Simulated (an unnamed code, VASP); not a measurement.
## Pd in VASP and in the unnamed code

The input INCAR:

```
PREC = Accurate
ENCUT = 600
EDIFF = 1E-6
ISMEAR = -1
SIGMA = 0.05
LREAL = False
LASPH = True
NELM = 60
ALGO = Normal
ISIF = 3
LWAVE = False
LCHARG = False
GGA = RP
IVDW = 12
IBRION = 2
NSW = 60
EDIFFG = -0.01
```

The input KPOINTS:

```
Automatic mesh
0
Gamma
  12 12 12
```

The input POSCAR:

```
Pd
1.0
   -1.5722810000      1.5722810000      1.5722810000
    1.5722810000     -1.5722810000      1.5722810000
    1.5722810000      1.5722810000     -1.5722810000
Pd
1
Direct
    0.0000000000      0.0000000000      0.0000000000
```

File input.yaml:

```yaml
crystal:
  lattice:
    - [-1.572281, 1.572281, 1.572281]
    - [1.572281, -1.572281, 1.572281]
    - [1.572281, 1.572281, -1.572281]
  atoms:
    - { symbol: Pd, position: [0.0, 0.0, 0.0] }
hamiltonian:
  xc: rpbe
  pseudopotentials: { kind: paw }
  dispersion: d3bj
kpoints:
  mp_grid: { grid: [12, 12, 12] }
scf:
  occupations: { method: fermi_dirac, width: 0.05 }
output:
  forces: true
  stress: true
  eigenvalues: true
relax:
  f_tol: 0.01
  max_steps: 40
  cell: { stress_tol: 0.05 }
```

This isn't the form of Pd at room conditions, which is fcc.

Alike in both runs: task relaxation of cell and atoms; functional RPBE; dispersion D3(BJ); k mesh 12 × 12 × 12; occupations fermi-dirac, width 0.05 eV; no spin polarisation.

|  | VASP | unnamed code |
| --- | --- | --- |
| version | VASP 6.6.1 | unnamed code |
| potentials or method | VASP PAW PBE potentials, release 64 (Pd) | unnamed-code PAW |
| plane-wave cutoff (eV) | 600 | 420 |
| valence electrons in the cell | 10 | 18 |

The unnamed code gave:

```
gap on the k mesh at the Fermi level, each at its own relaxed structure (eV) : none
relaxed volume (Å³/atom)                                                     : 12.97
relaxed cell length with the largest relative difference (Å)                 : 2.563
energy change over the relaxation (meV/atom)                                 : -350
```

Problem. Estimate VASP's values.

Solution. gap on the k mesh at the Fermi level, each at its own relaxed structure (eV): none; relaxed volume (Å³/atom): 12.94; relaxed cell length with the largest relative difference (Å): 2.562; energy change over the relaxation (meV/atom): -357.

A gap of «none» marks a metal or a gap that the smearing closes. The two sets of potentials don't hold the same shells in valence.

Caveats: the volume moved by over 15 %; pairwise dispersion overbinds metals, which lowers pressure and volume; the PAW data sets were made with another functional, which shifts forces and pressure a little (VASP); the plane-wave basis is chosen anew once the cell has moved, so the energies of steps on either side of that aren't comparable (unnamed code); the PAW data sets come from PBE, with cores solved anew for the run's functional, which leaves a small shift of forces and pressure (unnamed code).

How long it took:

|  | VASP | unnamed code |
| --- | --- | --- |
| wall time | not given | 3.8 s |
| run on | 1 core | 2 threads |
| processor | AMD EPYC 9R45 (Zen 5) | Arm Neoverse V2 |
| launch command | `mpirun -np 1 vasp_std > vasp.out` | `dft run input.yaml --threads 2 --pin off --max-ram 5632MiB --backend cpu --events-out ev --progress --plain --runs-dir out` |

Each time is that of a single run on a shared host, so it is rough. The unnamed code's time covers its whole relaxation, of 8 steps. The unnamed code was a development build. These times show the scale of the cost.
